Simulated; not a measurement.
**Bands of FeS**

```
Fe S
1.0
     3.43000    0.00000    0.00000
    -1.71500    2.97047    0.00000
     0.00000    0.00000    5.79000
Fe S
2 2
Direct
  0.00000 0.00000 0.00000
  0.00000 0.00000 0.50000
  0.33333 0.66667 0.25000
  0.66667 0.33333 0.75000
```

Atom numbers follow the list: Fe1, Fe2, S3, S4.

The geometry is COD entry 1011180, unchecked; take it as a test cell. It is an old determination, and later ones may differ.

Runs of this kind can end on a higher state of the open shell or of the magnetic order, so this needn't be the ground state of the method.

Computed with DFT, PBE, all-electron LAPW, scalar-relativistic.

Numerical set-up: a Γ-centred 11×11×6 k mesh, Fermi–Dirac smearing of 0.05 eV, basis error target 0.5 meV/atom, spin-polarised from start moments Fe1 3, Fe2 3 μB, ending with a cell moment of 5.71 μB.

Points in fractions of the reciprocal vectors of this cell: Γ (0, 0, 0), M (0.5, 0, 0), K (0.333, 0.333, 0), A (0, 0, 0.5), L (0.5, 0, 0.5), H (0.333, 0.333, 0.5). The path joins them by straight lines in the order Γ–M–K–Γ–A–L–H–A–L; legs that retrace an earlier one aren't tabulated. Energies are in eV from the Fermi level.

Problem. Is there a gap?

Solution. none: bands cross the Fermi level, a metal.

Problem. List the levels between -20 and 6.5 eV at the symmetry points.

Solution. 
Γ spin-up: -15.48, -13.78, -7.79, -4.97 (×2), -3.88, -3.10 (×2), -2.90 (×2), -2.14 (×2), -1.87, -1.61 (×2), -1.54, 1.04 (×2), 3.48, 3.82
Γ spin-down: -15.31, -13.64, -7.43, -3.79 (×2), -1.73, -1.57, -1.46 (×2), -0.89 (×2), -0.59 (×2), 0.22 (×2), 1.39, 2.88 (×2), 3.96, 3.97
M spin-up: -13.63, -13.53, -7.52, -5.79, -5.52, -5.04, -4.94, -3.80, -3.47, -2.61 (×2), -2.32, -2.23, -2.06, -2.02, -1.28, 0.03, 1.08, 4.09, 4.25, 4.89, 6.03
M spin-down: -13.49, -13.33, -7.16, -5.65, -4.76, -4.62, -4.00, -3.31, -1.81, -0.53, 0.02, 0.23, 0.42 (×2), 0.88, 1.22, 2.26, 2.78, 4.29, 5.18, 5.82, 6.43
K spin-up: -13.41 (×2), -7.00, -6.07 (×2), -5.15 (×2), -4.68, -2.80, -2.47 (×2), -2.36 (×2), -2.13, -1.15 (×2), -0.64 (×2), 2.39
K spin-down: -13.23 (×2), -6.62, -5.62 (×2), -4.51 (×3), -0.23, -0.18 (×2), 0.04 (×2), 0.66, 1.23 (×2), 1.47 (×2), 3.35
A spin-up: -14.77 (×2), -5.59 (×2), -4.31 (×4), -2.59 (×4), -2.33 (×2), 0.07 (×4), 5.03 (×2)
A spin-down: -14.62 (×2), -5.12 (×2), -3.06 (×4), -0.47 (×4), -0.06 (×2), 1.68 (×4), 5.52 (×2)
L spin-up: -13.57 (×2), -7.17 (×2), -4.86 (×2), -4.53 (×2), -3.03 (×2), -2.26 (×2), -2.11 (×2), -0.69 (×2), -0.19 (×2), 2.94 (×2), 5.97 (×2)
L spin-down: -13.39 (×2), -6.90 (×2), -4.06 (×2), -3.69 (×2), -1.02 (×2), 0.32 (×2), 0.59 (×2), 1.11 (×2), 1.98 (×2), 3.39 (×2)
H spin-up: -13.40 (×2), -6.30 (×2), -6.04 (×2), -4.97 (×2), -2.61 (×2), -2.48 (×2), -2.12 (×2), -1.75 (×2), 0.73 (×2), 4.66 (×2), 5.31 (×2)
H spin-down: -13.22 (×2), -6.02 (×2), -5.73 (×2), -3.98 (×2), -0.57 (×2), 0.22 (×2), 0.55 (×2), 0.68 (×2), 2.60 (×2), 5.18 (×2), 5.96 (×2)

The run behind this (4 atoms in its input) needed 2.2 min of wall time on one thread (processor not recorded). The program was a development build.
